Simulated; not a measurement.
**What DFT gives for Cr$_{3}$Os**

```yaml
crystal:
  lattice:
    - [4.63364, 0.00000, 0.00000]
    - [0.00000, 4.63364, 0.00000]
    - [0.00000, 0.00000, 4.63364]
  atoms:
    - { symbol: Os, position: [0.00000, 0.00000, 0.00000] }
    - { symbol: Os, position: [0.50000, 0.50000, 0.50000] }
    - { symbol: Cr, position: [0.25000, 0.00000, 0.50000] }
    - { symbol: Cr, position: [0.50000, 0.75000, 0.00000] }
    - { symbol: Cr, position: [0.75000, 0.00000, 0.50000] }
    - { symbol: Cr, position: [0.50000, 0.25000, 0.00000] }
    - { symbol: Cr, position: [0.00000, 0.50000, 0.75000] }
    - { symbol: Cr, position: [0.00000, 0.50000, 0.25000] }
```

Level: PBE, no spin polarisation; 420 eV; 7×7×7 Γ-centred mesh; fermi-dirac occupations (width 0.1 eV); the program, fixed geometry.

Contacts: Cr–Cr at 2.32 Å: least valence density 0.49 e/Å³ and ELF 0.26 there. Os–Cr at 2.59 Å: least valence density 0.42 e/Å³ and ELF 0.32 there. Both are smooth PAW fields, read partly inside the augmentation spheres.
Formation energy: 0.03 eV an atom against the elements' usual phases (free molecules for gases, crystals otherwise, with no correction for O₂ or N₂), too near zero to call. Relaxing would lower it.
Electronic structure: It is a metal, with about 9.3 states/eV a cell as the mean within 0.25 eV of the Fermi level, mostly Cr d (81 %) and Os d (14 %).
Stress: The pressure is 1.8 GPa (compression positive), so with the atoms held at these fractions the cell would first expand.

Origin: a database entry at a rescaled volume. Caveats: no spin polarisation, so a magnetic state may lie lower.

Run time: the run behind this (8 atoms in its input) took 52 s of wall time on one thread (processor not recorded). Command: `dft run input.yaml --threads 1 --pin off --max-ram 2560MiB --backend cpu --events-out ev --progress --plain --runs-dir out`. The program was a development build.
